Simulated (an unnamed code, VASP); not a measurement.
## Cross-check of CrSBr between VASP and the unnamed code

One calculation is typed for both programs; each brings its own data sets and cutoff. How far apart do they land?

Main program and level: unnamed code; plane waves, with VASP 6.6.1 beside it; relaxation of cell and atoms at r2SCAN.

### 1. Set-up

It takes space group Pmmn (No. 59, orthorhombic). Conventional cell: a = 3.540 Å, b = 4.755 Å, c = 8.394 Å, α = 90.00°, β = 90.00°, γ = 90.00°. Cr has 4 S at 2.39 to 2.42 Å and 2 Br at 2.51 Å nearest. Nearest to S lie 4 Cr at 2.39 to 2.42 Å. Nearest to Br lie 2 Cr at 2.51 Å. Farther neighbours and most contacts between anions are not listed.

### 2. VASP: relaxation of cell and atoms, r2SCAN

The relaxed volume is the usual yardstick between codes: its relative difference is about their pressure difference at one cell divided by the bulk modulus.

Lines of VASP's logs that name or quote its potential files are left out.

INCAR

```
SYSTEM = CrSBr
PREC = Accurate
ENCUT = 520
EDIFF = 1E-06
NELM = 100
ISMEAR = -1
SIGMA = 0.05
LREAL = .FALSE.
ALGO = Normal
METAGGA = R2SCAN
LASPH = .TRUE.
NBANDS = 38
ISPIN = 2
MAGMOM = 3.12 3.12 -0.17 -0.17 -0.04 -0.04
LMAXMIX = 4
LORBIT = 11
LWAVE = .FALSE.
LCHARG = .FALSE.
KPAR = 8
IBRION = 2
NSW = 60
ISIF = 3
EDIFFG = -0.01
```

POSCAR

```
CrSBr
1.0
    3.5404561400      0.0000000000      0.0000000000
    0.0000000000      4.7554718500      0.0000000000
    0.0000000000      0.0000000000      8.3940423500
Cr S Br
2 2 2
Direct
    0.5000000000      0.0000000000      0.8787434000
    0.0000000000      0.5000000000      0.1212566000
    0.5000000000      0.5000000000      0.9295014300
    0.0000000000      0.0000000000      0.0704985700
    0.0000000000      0.0000000000      0.6659578600
    0.5000000000      0.5000000000      0.3340421400
```

KPOINTS

```
Automatic mesh
0
Gamma
6 5 3
0 0 0
```

PAW data sets: Cr_pv, S and Br (PBE family, release 64).

The run is started by

```console
$ mpirun -np 8 vasp_std
```

Numbers of over 12 decimals in the logs are rounded to 6 here.

The program printed:

```text
[banner, memory and clock lines left out]
running    8 mpi-ranks, on    1 nodes
 distrk:  each k-point on    1 cores,    8 groups
 distr:  one band on    1 cores,    1 groups

 POSCAR found type information on POSCAR CrS Br
 POSCAR found :  3 types and       6 ions
|                                                                             |
|           W    W    AA    RRRRR   N    N  II  N    N   GGGG   !!!           |
|           W    W   A  A   R    R  NN   N  II  NN   N  G    G  !!!           |
|           W    W  A    A  R    R  N N  N  II  N N  N  G       !!!           |
|           W WW W  AAAAAA  RRRRR   N  N N  II  N  N N  G  GGG   !            |
|           WW  WW  A    A  R   R   N   NN  II  N   NN  G    G                |
|           W    W  A    A  R    R  N    N  II  N    N   GGGG   !!!           |
|                                                                             |
|     For optimal performance we recommend to set                             |
|       NCORE = 2 up to number-of-cores-per-socket                            |
|     NCORE specifies how many cores store one orbital (NPAR=cpu/NCORE).      |
|     This setting can greatly improve the performance of VASP for DFT.       |
|     The default, NCORE=1 might be grossly inefficient on modern             |
|     multi-core architectures or massively parallel machines. Do your        |
|     Unfortunately you need to use the default for GW and RPA                |
|     calculations (for HF NCORE is supported but not extensively tested      |
|     yet).                                                                   |
|                                                                             |

|                                                                             |
|               ----> ADVICE to this user running VASP <----                  |
|                                                                             |
|     You enforced a specific xc type in the INCAR file but a different       |
|     [... a line on the potential file left out ...]
|     I HOPE YOU KNOW WHAT YOU ARE DOING!                                     |
|                                                                             |

 LDA part: xc-table for (None), standard interpolation
 POSCAR, INCAR and KPOINTS ok, starting setup
 FFT: planning ... GRIDC
 FFT: planning ... GRID_SOFT
 FFT: planning ... GRID
 WAVECAR not read
 entering main loop
       N       E                     dE             d eps       ncg     rms          rms(c)
DAV:   1     0.422477222925E+03    0.42248E+03   -0.25133E+04  3936   0.124E+03
DAV:   2    -0.499505810558E+02   -0.47243E+03   -0.44860E+03  3938   0.336E+02
DAV:   3    -0.911098436232E+02   -0.41159E+02   -0.40429E+02  4406   0.102E+02
DAV:   4    -0.921045530996E+02   -0.99471E+00   -0.99186E+00  4336   0.160E+01
DAV:   5    -0.921342535671E+02   -0.29700E-01   -0.29620E-01  5800   0.248E+00    0.209E+01
DAV:   6    -0.797571671690E+02    0.12377E+02   -0.42463E+01  4246   0.525E+01    0.191E+01
DAV:   7    -0.789325724590E+02    0.82459E+00   -0.76244E+00  4294   0.290E+01    0.875E+00
DAV:   8    -0.790473187095E+02   -0.11475E+00   -0.70494E-01  4444   0.397E+00    0.487E+00
DAV:   9    -0.790817052095E+02   -0.34387E-01   -0.12928E-01  4540   0.242E+00    0.172E+00
DAV:  10    -0.790876010663E+02   -0.58959E-02   -0.33947E-02  4162   0.146E+00    0.908E-01
DAV:  11    -0.790871559665E+02    0.44510E-03   -0.36436E-03  4504   0.485E-01    0.594E-01
DAV:  12    -0.790872244008E+02   -0.68434E-04   -0.53984E-04  4428   0.167E-01    0.335E-01
DAV:  13    -0.790870206312E+02    0.20377E-03   -0.22401E-04  4442   0.109E-01    0.110E-01
DAV:  14    -0.790869961965E+02    0.24435E-04   -0.34884E-05  4556   0.508E-02    0.676E-02
DAV:  15    -0.790870310241E+02   -0.34828E-04   -0.20385E-05  4256   0.229E-02    0.254E-02
DAV:  16    -0.790870216274E+02    0.93967E-05   -0.46168E-06  4072   0.155E-02    0.100E-02
DAV:  17    -0.790870276521E+02   -0.60247E-05   -0.65201E-07  2454   0.534E-03    0.398E-03
DAV:  18    -0.790870293586E+02   -0.17065E-05   -0.19314E-07  2244   0.261E-03    0.165E-03
DAV:  19    -0.790870302416E+02   -0.88297E-06   -0.53854E-08  2214   0.142E-03
   1 F= -.79087030E+02 E0= -.79087027E+02  d E =-.790870E+02  mag=     6.0000
 curvature:   0.00 expect dE= 0.000E+00 dE for cont linesearch  0.000E+00
 trial: gam= 0.00000 g(F)=  0.571E-05 g(S)=  0.982E-04 ort = 0.000E+00 (trialstep = 0.100E+01)
 search vector abs. value=  0.104E-03
 bond charge predicted
       N       E                     dE             d eps       ncg     rms          rms(c)
DAV:   1    -0.790880541567E+02   -0.10248E-02   -0.21187E-02  3836   0.137E+00    0.313E-01
DAV:   2    -0.790874780286E+02    0.57613E-03   -0.40716E-03  4036   0.743E-01    0.242E-01
DAV:   3    -0.790870353927E+02    0.44264E-03   -0.39335E-04  4024   0.253E-01    0.649E-02
DAV:   4    -0.790870350525E+02    0.34022E-06   -0.15861E-04  4236   0.511E-02    0.379E-02
DAV:   5    -0.790870129485E+02    0.22104E-04   -0.25976E-05  4122   0.478E-02    0.330E-02
DAV:   6    -0.790870253817E+02   -0.12433E-04   -0.13184E-06  3244   0.887E-03    0.197E-02
DAV:   7    -0.790870255021E+02   -0.12039E-06   -0.25675E-06  3558   0.827E-03
   2 F= -.79087026E+02 E0= -.79087023E+02  d E =0.473950E-05  mag=     6.0000
 trial-energy change:    0.000005  1 .order   -0.000039   -0.000104    0.000026
 step:   0.7997(harm=  0.7997)  dis= 0.00023  next Energy=   -79.087072 (dE=-0.415E-04)
 bond charge predicted
       N       E                     dE             d eps       ncg     rms          rms(c)
DAV:   1    -0.790870773807E+02   -0.51999E-04   -0.87152E-04  3888   0.277E-01    0.649E-02
DAV:   2    -0.790870131789E+02    0.64202E-04   -0.16941E-04  4012   0.152E-01    0.496E-02
DAV:   3    -0.790870486736E+02   -0.35495E-04   -0.16491E-05  4006   0.520E-02    0.131E-02
DAV:   4    -0.790870402859E+02    0.83876E-05   -0.63461E-06  4188   0.104E-02    0.739E-03
DAV:   5    -0.790870424606E+02   -0.21746E-05   -0.10438E-06  2536   0.986E-03    0.588E-03
DAV:   6    -0.790870397445E+02    0.27160E-05   -0.10420E-07  1992   0.217E-03    0.376E-03
DAV:   7    -0.790870391971E+02    0.54741E-06   -0.72942E-08  2004   0.159E-03
   3 F= -.79087039E+02 E0= -.79087036E+02  d E =-.895555E-05  mag=     6.0000
 curvature:  -0.40 expect dE=-0.777E-05 dE for cont linesearch -0.930E-06
 trial: gam= 0.00000 g(F)=  0.103E-04 g(S)=  0.915E-05 ort =-0.155E-04 (trialstep = 0.960E+00)
 search vector abs. value=  0.194E-04
 reached required accuracy - stopping structural energy minimisation
```

OUTCAR, selected parts (step 2):

```text
ion  position               nearest neighbor table
   1  0.500  0.000  0.879-   4 2.39   4 2.39   3 2.42   3 2.42   5 2.51   5 2.51
   2  0.000  0.500  0.121-   3 2.39   3 2.39   4 2.42   4 2.42   6 2.51   6 2.51
   3  0.500  0.500  0.930-   2 2.39   2 2.39   1 2.42   1 2.42
   4  0.000  0.000  0.070-   1 2.39   1 2.39   2 2.42   2 2.42
   5  0.000  0.000  0.666-   1 2.51   1 2.51
   6  0.500  0.500  0.334-   2 2.51   2 2.51

  LATTYP: Found a simple orthorhombic cell.
 ALAT       =     3.5404561400
 B/A-ratio  =     1.3431805570
 C/A-ratio  =     2.3708929070

 Subroutine GETGRP returns: Found  8 space group operations
 (whereof  4 operations were pure point group operations)

The static configuration has the point symmetry C_2v.
 The point group associated with its full space group is D_2h.

 Found     24 irreducible k-points:

   k-points           NKPTS =     24   k-points in BZ     NKDIM =     24   number of bands    NBANDS=     38

   dimension x,y,z NGX =    28 NGY =   36 NGZ =   64
   dimension x,y,z NGXF=    56 NGYF=   72 NGZF=  128

   ENCUT  =  520.0 eV  38.22 Ry    6.18 a.u.   6.58  8.84 15.61*2*pi/ulx,y,z

   NELECT =      50.0000    total number of electrons

 k-points in reciprocal lattice and weights: Automatic mesh
   0.00000000  0.00000000  0.00000000       0.011
   0.16666667  0.00000000  0.00000000       0.022
   0.33333333  0.00000000  0.00000000       0.022
   0.50000000  0.00000000  0.00000000       0.011
   0.00000000  0.20000000  0.00000000       0.022
   0.16666667  0.20000000  0.00000000       0.044
   0.33333333  0.20000000  0.00000000       0.044
   0.50000000  0.20000000  0.00000000       0.022
   0.00000000  0.40000000  0.00000000       0.022
[...]
0.33333333  0.40000000  0.33333333       0.089
   0.50000000  0.40000000  0.33333333       0.044

 average (electrostatic) potential at core
       1 -78.5505       2 -78.5505       3 -91.4749       4 -91.4749       5 -67.2275
       6 -67.2275

 E-fermi :   2.8086

 spin component 1
 k-point     1 :       0.0000    0.0000    0.0000
  band No.  band energies     occupation
    ...
     24       1.2204      1.00000
     25       1.5935      1.00000
     26       1.9681      1.00000
     27       2.1629      1.00000
     28       2.2776      0.99998
     29       3.4111      0.00001
     30       3.4157      0.00001
     31       4.1352      0.00000
     32       4.1352      0.00000
     33       4.7485      0.00000
    ...

 k-point     2 :       0.1667    0.0000    0.0000
  band No.  band energies     occupation
    ...
     24       1.1184      1.00000
     25       1.7064      1.00000
     26       1.7638      1.00000
     27       2.0640      1.00000
     28       2.2796      0.99997
     29       3.4170      0.00001
     30       3.4495      0.00000
     31       4.1347      0.00000
     32       4.1389      0.00000
     33       4.3629      0.00000
    ...

 k-point     3 :       0.3333    0.0000    0.0000
  band No.  band energies     occupation
    ...
     24       1.3453      1.00000
     25       1.5237      1.00000
     26       1.5934      1.00000
     27       1.7612      1.00000
     28       2.1639      1.00000
     29       3.3485      0.00002
     30       3.3827      0.00001
     31       4.1340      0.00000
     32       4.1370      0.00000
     33       4.3981      0.00000
    ...

 k-point     4 :       0.5000    0.0000    0.0000
  band No.  band energies     occupation
    ...
     24       1.2319      1.00000
     25       1.2638      1.00000
     26       1.2638      1.00000
     27       1.8221      1.00000
     28       1.8221      1.00000
     29       3.3227      0.00003
     30       3.3227      0.00003
     31       4.1318      0.00000
     32       4.1318      0.00000
     33       4.7374      0.00000
    ...

 k-point     5 :       0.0000    0.2000    0.0000
  band No.  band energies     occupation
    ...
     24       1.1991      1.00000
     25       1.6716      1.00000
     26       1.7313      1.00000
     27       1.8008      1.00000
     28       2.0007      1.00000
     29       3.9767      0.00000
     30       4.1362      0.00000
     31       4.1370      0.00000
     32       4.6618      0.00000
     33       4.8049      0.00000
    ...

 k-point     6 :       0.1667    0.2000    0.0000
  band No.  band energies     occupation
    ...
     24       1.2832      1.00000
     25       1.6156      1.00000
     26       1.6696      1.00000
     27       1.8762      1.00000
     28       1.9191      1.00000
     29       3.9579      0.00000
     30       4.1370      0.00000
     31       4.1375      0.00000
     32       4.4261      0.00000
     33       4.5073      0.00000
    ...

  Total        0.0327508     -0.0001419      0.0080468      0.0000000      0.0000000      0.0000000
  in kB        0.3717249     -0.0016105      0.0913321      0.0000000      0.0000000      0.0000000
  external PRESSURE =       0.1538155 kB  Pullay stress =       0.0000000 kB

  energy-cutoff  :      520.00
  volume of cell :      141.16
      direct lattice vectors                 reciprocal lattice vectors
     3.539614533  0.000000000  0.000000000     0.282516639  0.000000000  0.000000000
     0.000000000  4.753074442  0.000000000     0.000000000  0.210390141  0.000000000
     0.000000000  0.000000000  8.390344369     0.000000000  0.000000000  0.119184619

 POSITION                                       TOTAL-FORCE (eV/Angst)
 -----------------------------------------------------------------------------------
      1.76981      0.00000      7.37273         0.000000      0.000000     -0.004400
      0.00000      2.37654      1.01762         0.000000      0.000000      0.004400
      1.76981      2.37654      7.79888         0.000000      0.000000     -0.004977
      0.00000      0.00000      0.59146         0.000000      0.000000      0.004977
      0.00000      0.00000      5.58779         0.000000      0.000000     -0.007897
      1.76981      2.37654      2.80255         0.000000      0.000000      0.007897
 -----------------------------------------------------------------------------------
    total drift:                                0.000000     -0.000000      0.000000

  FREE ENERGIE OF THE ION-ELECTRON SYSTEM (eV)
  ---------------------------------------------------
  free  energy   TOTEN  =       -79.0870391971 eV

  energy  without entropy=      -79.0870332787  energy(sigma->0) =      -79.08703624

 reached required accuracy - stopping structural energy minimisation

 total charge
# of ion       s       p       d       tot
------------------------------------------
    1        0.407   6.262   4.011  10.680
    2        0.407   6.262   4.011  10.680
    3        1.322   2.450   0.000   3.772
    4        1.322   2.450   0.000   3.772
    5        1.609   3.288   0.020   4.918
    6        1.609   3.288   0.020   4.918
--------------------------------------------------
tot          6.676  23.999   8.063  38.738

 magnetization (x)
# of ion       s       p       d       tot
------------------------------------------
    1        0.071   0.039   2.917   3.027
    2        0.071   0.039   2.917   3.027
    3       -0.010  -0.134   0.000  -0.143
    4       -0.010  -0.134   0.000  -0.143
    5        0.001  -0.015   0.005  -0.009
    6        0.001  -0.015   0.005  -0.009
--------------------------------------------------
tot          0.126  -0.219   5.844   5.752

[... 6 further parts left out ...]
```

The magnetic state follows from one typed start and may not be the lowest. Experiment finds antiferromagnetic order in this phase (below 132 K, arxiv:2007.10715), so this ferromagnetic run describes another state. The bonds form layers, held to each other by dispersion, which r2SCAN holds only at short range, so the spacing between them may come out too wide. The run keeps the 8 symmetry operations of its start, so it cannot find a distortion of lower symmetry.

[end of part 1 of 2]

[Lines on the potential files, build, host, timing and source positions are cut from VASP's logs without a mark.]

[Logs are printed without paths, hosts, clocks, repeated set-up lines and the standing remarks that a program may print on its own settings, such as how far it seeks lower states.]

[Hosts, paths, dates, database ids (printed as entryN), source tags and the programs' standing remarks are cut or masked in the printed files.]
